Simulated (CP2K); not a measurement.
# Mg3Sb2 (P-3m1) in CP2K: further runs, part 2 of 2

CP2K 2026.2. The steps go on from the part before.

**3. Band structure, LDA**

Input file mg3sb2_bands.inp:

```
&GLOBAL
  PROJECT mg3sb2_bands
  RUN_TYPE ENERGY_FORCE
  PRINT_LEVEL LOW
&END GLOBAL
&FORCE_EVAL
  METHOD QS
  STRESS_TENSOR ANALYTICAL
  &DFT
    BASIS_SET_FILE_NAME BASIS_MOLOPT_UZH
    POTENTIAL_FILE_NAME GTH_POTENTIALS
    &MGRID
      CUTOFF 1400
      REL_CUTOFF 60
      NGRIDS 4
    &END MGRID
    &QS
      METHOD GPW
      EPS_DEFAULT 1.0E-9
    &END QS
    &KPOINTS
      SCHEME MONKHORST-PACK 7 7 4
      GAMMA_CENTERED T
      SYMMETRY T
      SYMMETRY_BACKEND SPGLIB
    &END KPOINTS
    &SCF
      SCF_GUESS ATOMIC
      EPS_SCF 1.0E-6
      MAX_SCF 100
      ADDED_MOS 16
      CHOLESKY OFF
      EPS_EIGVAL 1.0E-7
      &DIAGONALIZATION ON
        ALGORITHM STANDARD
      &END DIAGONALIZATION
      &MIXING ON
        METHOD BROYDEN_MIXING
        ALPHA 0.4
        BETA 1.5
        NBUFFER 8
      &END MIXING
      &SMEAR ON
        METHOD FERMI_DIRAC
        ELECTRONIC_TEMPERATURE 580.23
      &END SMEAR
    &END SCF
    &XC
      &XC_FUNCTIONAL
        &LDA_X
        &END LDA_X
        &LDA_C_PW
        &END LDA_C_PW
      &END XC_FUNCTIONAL
    &END XC
    &PRINT
      &KPOINTS ON
      &END KPOINTS
      &MULLIKEN ON
      &END MULLIKEN
      &MO ON
        ENERGIES T
        OCCUPATION_NUMBERS T
        &EACH
          QS_SCF 0
        &END EACH
        ADD_LAST NUMERIC
      &END MO
      &BAND_STRUCTURE
        FILE_NAME bands.bs
        ADDED_MOS 2
        &KPOINT_SET
          UNITS B_VECTOR
          NPOINTS 6
          SPECIAL_POINT GAMMA 0.00000000 0.00000000 0.00000000
          SPECIAL_POINT M 0.50000000 0.00000000 0.00000000
          SPECIAL_POINT K 0.33333333 0.33333333 0.00000000
          SPECIAL_POINT GAMMA 0.00000000 0.00000000 0.00000000
          SPECIAL_POINT A 0.00000000 0.00000000 0.50000000
          SPECIAL_POINT L 0.50000000 0.00000000 0.50000000
          SPECIAL_POINT H 0.33333333 0.33333333 0.50000000
          SPECIAL_POINT A 0.00000000 0.00000000 0.50000000
        &END KPOINT_SET
        &KPOINT_SET
          UNITS B_VECTOR
          NPOINTS 6
          SPECIAL_POINT L 0.50000000 0.00000000 0.50000000
          SPECIAL_POINT M 0.50000000 0.00000000 0.00000000
        &END KPOINT_SET
        &KPOINT_SET
          UNITS B_VECTOR
          NPOINTS 6
          SPECIAL_POINT K 0.33333333 0.33333333 0.00000000
          SPECIAL_POINT H 0.33333333 0.33333333 0.50000000
        &END KPOINT_SET
      &END BAND_STRUCTURE
    &END PRINT
  &END DFT
  &SUBSYS
    &CELL
      A 4.5820000000 0.0000000000 0.0000000000
      B -2.2910000000 3.9681284001 0.0000000000
      C 0.0000000000 0.0000000000 7.2440000000
      PERIODIC XYZ
    &END CELL
    &COORD
      SCALED
      Sb  0.6666666667 0.3333333333 0.7650000000
      Sb  0.3333333333 0.6666666667 0.2350000000
      Mg  0.0000000000 0.0000000000 0.0000000000
      Mg  0.6666666667 0.3333333333 0.3700000000
      Mg  0.3333333333 0.6666666667 0.6300000000
    &END COORD
    &KIND Sb
      BASIS_SET TZVP-MOLOPT-PBE-GTH-q5
      POTENTIAL GTH-PADE-q5
    &END KIND
    &KIND Mg
      BASIS_SET TZVP-MOLOPT-PBE-GTH-q10
      POTENTIAL GTH-PADE-q10
    &END KIND
    &PRINT
      &ATOMIC_COORDINATES ON
      &END ATOMIC_COORDINATES
      &CELL ON
      &END CELL
    &END PRINT
  &END SUBSYS
  &PRINT
    &FORCES ON
    &END FORCES
    &STRESS_TENSOR ON
    &END STRESS_TENSOR
  &END PRINT
&END FORCE_EVAL
```

Potentials or basis: GTH_POTENTIALS Sb GTH-PADE-q5, Mg GTH-PADE-q10; TZVP-MOLOPT-PBE-GTH basis.

On the command line:

```console
OMP_NUM_THREADS=1 mpirun -n 3 cp2k.psmp -i mg3sb2_bands.inp -o mg3sb2_bands.out
```

Wall time 25 s (3 MPI ranks of Intel Xeon 6975P-C (Granite Rapids), shared host).

The run converged. Its results:

```
Free energy             : -5462.1984 eV
Pressure                : -1.0 GPa
Largest force           : 0.436 eV/Å
Band gap on the k mesh  : 0.25 eV, indirect (least direct gap 0.98 eV)
Band gap along the path : 0.24 eV, indirect (least direct gap 0.98 eV)
Mulliken charges        : Sb -1.27; Mg +0.81, +0.87 e
```

Forces on the atoms (eV/Å):
```
Sb   0.000  0.000  0.436
Sb   0.000  0.000 -0.436
Mg   0.000  0.000  0.000
Mg   0.000  0.000 -0.116
Mg   0.000  0.000  0.116
```

Stress tensor (GPa, compression positive):
```
-1.30  0.00  0.00
 0.00 -1.30  0.00
 0.00  0.00 -0.41
```

Levels at the corners of the path, in eV from the valence-band top:
| point | band 16 | band 17 | band 18 | band 19 | band 20 | band 21 | band 22 | band 23 | band 24 | band 25 |
| --- | --- | --- | --- | --- | --- | --- | --- | --- | --- | --- |
| Γ | -1.03 | -1.03 | -0.30 | -0.30 | 0.00 | 0.98 | 1.25 | 3.34 | 3.34 | 4.52 |
| M | -3.75 | -3.20 | -2.25 | -2.22 | -0.80 | 0.56 | 2.08 | 2.86 | 3.25 | 5.59 |
| K | -3.58 | -3.58 | -2.51 | -2.51 | -2.44 | 0.30 | 4.64 | 4.64 | 5.65 | 5.87 |
| Γ | -1.03 | -1.03 | -0.30 | -0.30 | 0.00 | 0.98 | 1.25 | 3.34 | 3.34 | 4.52 |
| A | -2.97 | -0.78 | -0.78 | -0.56 | -0.56 | 1.84 | 1.89 | 2.85 | 2.85 | 3.81 |
| L | -4.58 | -1.70 | -1.68 | -1.65 | -1.46 | 0.38 | 1.80 | 1.88 | 3.29 | 5.44 |
| H | -4.27 | -3.86 | -3.36 | -0.95 | -0.95 | 2.08 | 2.08 | 2.43 | 3.50 | 5.94 |
| A | -2.97 | -0.78 | -0.78 | -0.56 | -0.56 | 1.84 | 1.89 | 2.85 | 2.85 | 3.81 |
| L | -4.58 | -1.70 | -1.68 | -1.65 | -1.46 | 0.38 | 1.80 | 1.88 | 3.29 | 5.44 |
| M | -3.75 | -3.20 | -2.25 | -2.22 | -0.80 | 0.56 | 2.08 | 2.86 | 3.25 | 5.59 |
| K | -3.58 | -3.58 | -2.51 | -2.51 | -2.44 | 0.30 | 4.64 | 4.64 | 5.65 | 5.87 |
| H | -4.27 | -3.86 | -3.36 | -0.95 | -0.95 | 2.08 | 2.08 | 2.43 | 3.50 | 5.94 |

Caveat: Mulliken charges move with the basis; spin-orbit coupling is left out, which moves the levels of the heavy elements; the basis of atomic orbitals isn't converged, which shifts pressures, moduli and gaps. A hybrid or GW would open this gap; LDA tends to underestimate it.

**4. Band structure, PBEsol**

Changes to mg3sb2_bands.inp since step 3:

```diff
@@ -10,3 +10,3 @@
     BASIS_SET_FILE_NAME BASIS_MOLOPT_UZH
-    POTENTIAL_FILE_NAME GTH_POTENTIALS
+    POTENTIAL_FILE_NAME POTENTIAL_UZH
     &MGRID
@@ -14,3 +14,3 @@
       REL_CUTOFF 60
-      NGRIDS 4
+      NGRIDS 5
     &END MGRID
@@ -44,3 +44,3 @@
         METHOD FERMI_DIRAC
-        ELECTRONIC_TEMPERATURE 580.23
+        ELECTRONIC_TEMPERATURE 116.05
       &END SMEAR
@@ -49,6 +49,6 @@
       &XC_FUNCTIONAL
-        &LDA_X
-        &END LDA_X
-        &LDA_C_PW
-        &END LDA_C_PW
+        &GGA_X_PBE_SOL
+        &END GGA_X_PBE_SOL
+        &GGA_C_PBE_SOL
+        &END GGA_C_PBE_SOL
       &END XC_FUNCTIONAL
@@ -70,3 +70,3 @@
         FILE_NAME bands.bs
-        ADDED_MOS 2
+        ADDED_MOS 4
         &KPOINT_SET
@@ -115,3 +115,3 @@
       BASIS_SET TZVP-MOLOPT-PBE-GTH-q5
-      POTENTIAL GTH-PADE-q5
+      POTENTIAL GTH-PBE-q5
     &END KIND
@@ -119,3 +119,3 @@
       BASIS_SET TZVP-MOLOPT-PBE-GTH-q10
-      POTENTIAL GTH-PADE-q10
+      POTENTIAL GTH-PBE-q10
     &END KIND
@@ -126,2 +126,4 @@
       &END CELL
+      &SYMMETRY ON
+      &END SYMMETRY
     &END PRINT
```

Potentials or basis: POTENTIAL_UZH Sb GTH-PBE-q5, Mg GTH-PBE-q10; TZVP-MOLOPT-PBE-GTH basis.

On the command line:

```console
OMP_NUM_THREADS=1 mpirun -n 3 cp2k.psmp -i mg3sb2_bands.inp -o mg3sb2_bands.out
```

It took 41 s on 3 MPI ranks of Intel Xeon 6975P-C (Granite Rapids), shared host.

It converged, with:

| Quantity | Value |
| --- | --- |
| Free energy | -5459.2344 eV |
| Pressure | 1.4 GPa |
| Largest force | 0.633 eV/Å |
| Band gap on the k mesh | 0.24 eV, indirect (least direct gap 1.01 eV) |
| Band gap along the path | 0.22 eV, indirect (least direct gap 1.01 eV) |
| Mulliken charges | Sb -1.33; Mg +0.87, +0.90 e |

Forces on the atoms (eV/Å):
```
Sb   0.000  0.000  0.633
Sb   0.000  0.000 -0.633
Mg   0.000  0.000  0.000
Mg   0.000  0.000 -0.012
Mg   0.000  0.000  0.012
```

Stress tensor (GPa, compression positive):
```
1.15 0.00 0.00
0.00 1.14 0.00
0.00 0.00 1.94
```

Levels at the corners of the path, in eV from the valence-band top:
```tsv
point	band 17	band 18	band 19	band 20	band 21	band 22	band 23	band 24
Γ	-1.06	-0.31	-0.31	0.00	1.01	1.21	3.27	3.27
M	-3.28	-2.32	-2.28	-0.83	0.51	2.01	2.79	3.18
K	-3.64	-2.59	-2.59	-2.52	0.23	4.66	4.66	5.62
Γ	-1.06	-0.31	-0.31	0.00	1.01	1.21	3.27	3.27
A	-0.80	-0.80	-0.58	-0.58	1.78	1.89	2.78	2.78
L	-1.75	-1.73	-1.69	-1.52	0.38	1.71	1.81	3.17
H	-3.93	-3.46	-0.98	-0.98	2.01	2.01	2.45	3.45
A	-0.80	-0.80	-0.58	-0.58	1.78	1.89	2.78	2.78
L	-1.75	-1.73	-1.69	-1.52	0.38	1.71	1.81	3.17
M	-3.28	-2.32	-2.28	-0.83	0.51	2.01	2.79	3.18
K	-3.64	-2.59	-2.59	-2.52	0.23	4.66	4.66	5.62
H	-3.93	-3.46	-0.98	-0.98	2.01	2.01	2.45	3.45
```

Caveat: Mulliken charges move with the basis; the potentials were made for another functional, which shifts forces and pressure; spin-orbit coupling is left out, which moves the levels of the heavy elements; the basis of atomic orbitals isn't converged, which shifts pressures, moduli and gaps.

**5. Band structure, r2SCAN**

Changes to mg3sb2_bands.inp since step 4:

```diff
@@ -44,3 +44,3 @@
         METHOD FERMI_DIRAC
-        ELECTRONIC_TEMPERATURE 116.05
+        ELECTRONIC_TEMPERATURE [K] 116.045
       &END SMEAR
@@ -49,6 +49,6 @@
       &XC_FUNCTIONAL
-        &GGA_X_PBE_SOL
-        &END GGA_X_PBE_SOL
-        &GGA_C_PBE_SOL
-        &END GGA_C_PBE_SOL
+        &MGGA_X_R2SCAN
+        &END MGGA_X_R2SCAN
+        &MGGA_C_R2SCAN
+        &END MGGA_C_R2SCAN
       &END XC_FUNCTIONAL
@@ -73,3 +73,3 @@
           UNITS B_VECTOR
-          NPOINTS 6
+          NPOINTS 8
           SPECIAL_POINT GAMMA 0.00000000 0.00000000 0.00000000
@@ -85,3 +85,3 @@
           UNITS B_VECTOR
-          NPOINTS 6
+          NPOINTS 8
           SPECIAL_POINT L 0.50000000 0.00000000 0.50000000
@@ -91,3 +91,3 @@
           UNITS B_VECTOR
-          NPOINTS 6
+          NPOINTS 8
           SPECIAL_POINT K 0.33333333 0.33333333 0.00000000
@@ -114,8 +114,8 @@
     &KIND Sb
-      BASIS_SET TZVP-MOLOPT-PBE-GTH-q5
-      POTENTIAL GTH-PBE-q5
+      BASIS_SET TZVP-MOLOPT-SCAN-GTH-q5
+      POTENTIAL GTH-SCAN-q5
     &END KIND
     &KIND Mg
-      BASIS_SET TZVP-MOLOPT-PBE-GTH-q10
-      POTENTIAL GTH-PBE-q10
+      BASIS_SET TZVP-MOLOPT-SCAN-GTH-q10
+      POTENTIAL GTH-SCAN-q10
     &END KIND
@@ -126,4 +126,2 @@
       &END CELL
-      &SYMMETRY ON
-      &END SYMMETRY
     &END PRINT
```

Potentials or basis: POTENTIAL_UZH Sb GTH-SCAN-q5, Mg GTH-SCAN-q10; TZVP-MOLOPT-SCAN-GTH basis.

On the command line:

```console
OMP_NUM_THREADS=1 mpirun -n 3 cp2k.psmp -i mg3sb2_bands.inp -o mg3sb2_bands.out
```

Run time: 72 s. Hardware: 3 MPI ranks of Intel Xeon 6975P-C (Granite Rapids), shared host.

The run converged. Its results:

```yaml
Free_energy: -5475.6178 eV
Pressure: 0.7 GPa
Largest_force: 0.426 eV/Å
Band_gap_on_the_k_mesh: 0.70 eV, indirect (least direct gap 1.71 eV)
Band_gap_along_the_path: 0.68 eV, indirect (least direct gap 1.71 eV)
Mulliken_charges: Sb -1.24; Mg +0.82, +0.83 e
```

Forces in eV/Å, atoms in the order of the input:
```
Sb   0.000  0.000  0.426
Sb   0.000  0.000 -0.426
Mg   0.001 -0.001 -0.001
Mg   0.001  0.000  0.089
Mg  -0.001  0.000 -0.089
```

Stress tensor (GPa, compression positive):
```
 0.37 -0.01  0.00
-0.01  0.36  0.00
 0.00  0.00  1.35
```

Levels at the corners of the path, in eV from the valence-band top:
```tsv
point	band 16	band 17	band 18	band 19	band 20	band 21	band 22	band 23	band 24	band 25
Γ	-1.07	-1.07	-0.32	-0.32	0.00	1.71	1.79	3.72	3.72	4.82
M	-3.78	-3.28	-2.33	-2.19	-0.84	0.97	2.51	3.30	3.61	6.10
K	-3.58	-3.58	-2.56	-2.56	-2.52	0.68	5.06	5.06	6.47	6.53
Γ	-1.07	-1.07	-0.32	-0.32	0.00	1.71	1.79	3.72	3.72	4.82
A	-2.91	-0.81	-0.81	-0.60	-0.60	2.35	2.50	3.17	3.17	4.67
L	-4.68	-1.75	-1.74	-1.64	-1.50	0.85	2.17	2.34	3.66	5.99
H	-4.33	-3.88	-3.47	-0.99	-0.99	2.49	2.49	2.94	3.92	6.53
A	-2.91	-0.81	-0.81	-0.60	-0.60	2.35	2.50	3.17	3.17	4.67
L	-4.68	-1.75	-1.74	-1.64	-1.50	0.85	2.17	2.34	3.66	5.99
M	-3.78	-3.28	-2.33	-2.19	-0.84	0.97	2.51	3.30	3.61	6.10
K	-3.58	-3.58	-2.56	-2.56	-2.52	0.68	5.06	5.06	6.47	6.53
H	-4.33	-3.88	-3.47	-0.99	-0.99	2.49	2.49	2.94	3.92	6.53
```

Caveat: Mulliken charges move with the basis; spin-orbit coupling is left out, which moves the levels of the heavy elements; the basis of atomic orbitals isn't converged, which shifts pressures, moduli and gaps.

**6. For comparison**

An earlier run on the cell as given: functional PBE; potentials or basis POTENTIAL_UZH Sb GTH-PBE-q5, Mg GTH-PBE-q10; TZVP-MOLOPT-PBE-GTH basis; density cutoff 19048 eV; k mesh 7 × 7 × 4; occupations fermi-dirac, width 0.05 eV; no spin polarisation.

* Pressure: 2.1 GPa
* Largest force: 0.596 eV/Å
* Band gap on the k mesh: 0.29 eV, indirect (least direct gap 1.08 eV)
* Mulliken charges: Sb -1.36; Mg +0.87, +0.93 e
* Hirshfeld charges: Sb -0.31; Mg +0.28, +0.18 e

**7. The runs side by side**

| task | level | potentials or basis | smearing | EPS_DEFAULT | NGRIDS | points a segment of the path (NPOINTS) | bands added on the path | gap on the mesh (eV) | pressure (GPa) | largest force (eV/Å) |
| --- | --- | --- | --- | --- | --- | --- | --- | --- | --- | --- |
| band structure | PBE | POTENTIAL_UZH Sb GTH-PBE-q5, Mg GTH-PBE-q10; TZVP-MOLOPT-PBE-GTH basis | fermi-dirac 0.01 eV | 1.0E-9 | 5 | 8 | 4 | 0.29 | 2.1 | 0.59 |
| band structure | LDA | GTH_POTENTIALS Sb GTH-PADE-q5, Mg GTH-PADE-q10; TZVP-MOLOPT-PBE-GTH basis | fermi-dirac 0.05 eV | 1.0E-9 | 4 | 6 | 2 | 0.25 | -1.0 | 0.44 |
| band structure | PBEsol | POTENTIAL_UZH Sb GTH-PBE-q5, Mg GTH-PBE-q10; TZVP-MOLOPT-PBE-GTH basis | fermi-dirac 0.01 eV | 1.0E-9 | 5 | 6 | 4 | 0.24 | 1.4 | 0.63 |
| band structure | r2SCAN | POTENTIAL_UZH Sb GTH-SCAN-q5, Mg GTH-SCAN-q10; TZVP-MOLOPT-SCAN-GTH basis | fermi-dirac 0.01 eV | 1.0E-9 | 5 | 8 | 4 | 0.70 | 0.7 | 0.43 |
| single point | PBE | POTENTIAL_UZH Sb GTH-PBE-q5, Mg GTH-PBE-q10; TZVP-MOLOPT-PBE-GTH basis | fermi-dirac 0.05 eV | 1.0E-10 | 5 | - | - | 0.29 | 2.1 | 0.60 |

Alike in all rows: no spin polarisation; cell as given; k mesh 7 × 7 × 4.

Caveats: spin-orbit coupling is left out, which moves the levels of the heavy elements; the basis of atomic orbitals isn't converged, which shifts pressures, moduli and gaps; the potentials were made for another functional, which shifts forces and pressure (some runs); an odd mesh through Γ misses points on the zone boundary, where band edges often lie (some runs).

Absolute energies hang on the potentials; compare differences alone.
